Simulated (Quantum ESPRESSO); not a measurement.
**SiTe2 under changes of volume**

One of the cells (29.516 Å³/atom); the others are scaled copies at fixed shape and fractional positions:

```xyz
3
Lattice="3.8005 0.0000 0.0000 -1.9002 3.2913 0.0000 0.0000 0.0000 7.0791" Properties=species:S:1:pos:R:3 pbc="T T T"
Te    1.9002    1.0971    1.6041
Te    0.0000    2.1942    5.4750
Si    0.0000    0.0000    0.0000
```

The cell comes from a database or a generator and needn't be the stable form of this composition.

| Item | Value |
| --- | --- |
| Program | Quantum ESPRESSO 7.5 |
| Functional | LDA |
| Potentials or basis | GBRV 1.5 LDA |
| Cutoff | 612 eV |
| Density cutoff | 4898 eV |
| k mesh | 8 × 8 × 4 |
| Occupations | fermi-dirac, width 0.05 eV |
| Spin | no spin polarisation |

```csv
volume (Å³/atom),energy over the lowest point (meV/atom),pressure (GPa),largest force (eV/Å)
27.745,1.89,1.2,0.576
28.336,0.00,-0.1,0.383
28.926,?,?,?
29.516,9.60,-2.4,0.040
30.107,20.12,-3.3,0.111
30.697,33.90,-4.1,0.251
31.287,50.59,-4.9,0.380
```

What does the run at 28.926 Å³/atom give?

Energy over the lowest point 2.73 meV/atom; pressure -1.3 GPa; largest force 0.204 eV/Å.

Worked out: A Birch-Murnaghan fit of order 3 (a polynomial in V^(-2/3)) to the other rows has its minimum at 28.27 Å³/atom with B0 = V·E''(V) = 61 GPa and B' = 4.5 at fixed shape and positions, which overstates the stiffness. It gives 2.74 meV/atom at 28.926 Å³/atom, against the run's 2.73, and -dE/dV = -1.3 GPa, against -1.3.

Energies are extrapolated to zero smearing.

Timing: 7 timed runs behind this (LDA single point; inputs of 3 atoms) took 14 to 16 s of wall time each (median 15 s), on 2 MPI ranks of Arm Neoverse V2. Launch command: `OMP_NUM_THREADS=1 mpirun -n 2 pw.x -nk 2 -in pw.in > pw.out`. The hosts were shared with other jobs, which can slow a run.
